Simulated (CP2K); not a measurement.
**TiPd under changes of volume**

One of the cells (16.079 Å³/atom); the others are scaled copies at fixed shape and fractional positions:

```xyz
2
Lattice="3.1800 0.0000 0.0000 0.0000 3.1800 0.0000 0.0000 0.0000 3.1800" Properties=species:S:1:pos:R:3 pbc="T T T"
Pd    0.0000    0.0000    0.0000
Ti    1.5900    1.5900    1.5900
```

```yaml
Program: CP2K 2026.2
Functional: PBEsol
Potentials_or_basis: POTENTIAL_UZH Pd GTH-PBE-q18, Ti GTH-PBE-q12; TZVP-MOLOPT-PBE-GTH basis
Density_cutoff: 6803 eV
k_mesh: 8 × 8 × 8
Occupations: fermi-dirac, width 0.0259 eV
Spin: no spin polarisation
```

```tsv
volume (Å³/atom)	energy over the lowest point (meV/atom)	pressure (GPa)
15.114	4.38	4.1
15.436	0.00	0.3
15.757	2.81	-3.1
16.079	?	?
16.400	27.08	-8.8
16.722	47.23	-11.2
17.043	71.94	-13.4
```

Task: What does the run at 16.079 Å³/atom give?

Result: Energy over the lowest point 12.07 meV/atom; pressure -6.1 GPa.

Worked out: A Birch-Murnaghan fit of order 3 (a polynomial in V^(-2/3)) to the other rows has its minimum at 15.46 Å³/atom with B0 = V·E''(V) = 171 GPa and B' = 4.4. It gives 12.09 meV/atom at 16.079 Å³/atom, against the run's 12.07, and -dE/dV = -6.1 GPa, against -6.1.

Energies are extrapolated to zero smearing.

Caveats: the potentials were made for another functional, which shifts forces and pressure; the basis of atomic orbitals isn't converged, which shifts pressures, moduli and gaps.

Timing: 7 timed runs behind this (PBEsol single point; inputs of 2 atoms) took 44 to 59 s of wall time each (median 56 s), on one thread of Intel Xeon 6975P-C (Granite Rapids). Launch command: `OMP_NUM_THREADS=1 cp2k.psmp -i tipd_eos.inp -o tipd_eos.out`. The hosts were shared with other jobs, which can slow a run.
